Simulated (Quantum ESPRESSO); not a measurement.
**TePtSe under changes of volume**

One of the cells (23.550 Å³/atom); the others are scaled copies at fixed shape and fractional positions:

```
CELL_PARAMETERS angstrom
3.90767 0.00000 0.00000
-1.95383 3.38414 0.00000
0.00000 0.00000 5.34241
ATOMIC_POSITIONS crystal
Pt 0.33333 0.66667 0.99249
Te 0.00000 0.00000 0.25261
Se 0.66667 0.33333 0.75490
```

The cell comes from a database or a generator and needn't be the stable form of this composition.

- Program: Quantum ESPRESSO 7.5
- Functional: PBEsol
- Potentials or basis: GBRV 1.5 PBEsol
- Cutoff: 612 eV
- Density cutoff: 4898 eV
- k mesh: 8 × 8 × 5
- Occupations: fermi-dirac, width 0.05 eV
- Spin: no spin polarisation

```tsv
volume (Å³/atom)	energy over the lowest point (meV/atom)	pressure (GPa)	largest force (eV/Å)
22.137	18.10	5.8	1.129
22.608	5.07	2.9	0.797
23.079	0.00	0.3	0.494
23.550	?	?	?
24.021	10.19	-3.9	0.295
24.492	23.94	-5.7	0.456
24.962	42.56	-7.2	0.604
```

Question: What does the run at 23.550 Å³/atom give?

Answer: Energy over the lowest point 1.98 meV/atom; pressure -1.9 GPa; largest force 0.335 eV/Å.

Worked out: A Birch-Murnaghan fit of order 3 (a polynomial in V^(-2/3)) to the other rows has its minimum at 23.17 Å³/atom with B0 = V·E''(V) = 115 GPa and B' = 4.9 at fixed shape and positions, which overstates the stiffness. It gives 1.97 meV/atom at 23.550 Å³/atom, against the run's 1.98, and -dE/dV = -1.8 GPa, against -1.9.

Energies are extrapolated to zero smearing.

Caveats: forces of over 1 eV/Å show positions far from the minimum, so gaps and moduli don't describe the material at rest (some runs).

Cost: 7 timed runs behind this (PBEsol single point; inputs of 3 atoms) took 19 to 24 s of wall time each (median 20 s), on 2 MPI ranks of Intel Xeon 6975P-C (Granite Rapids). Launch command: `OMP_NUM_THREADS=1 mpirun -n 2 pw.x -nk 2 -in pw.in > pw.out`. The hosts were shared, so the times are rough.
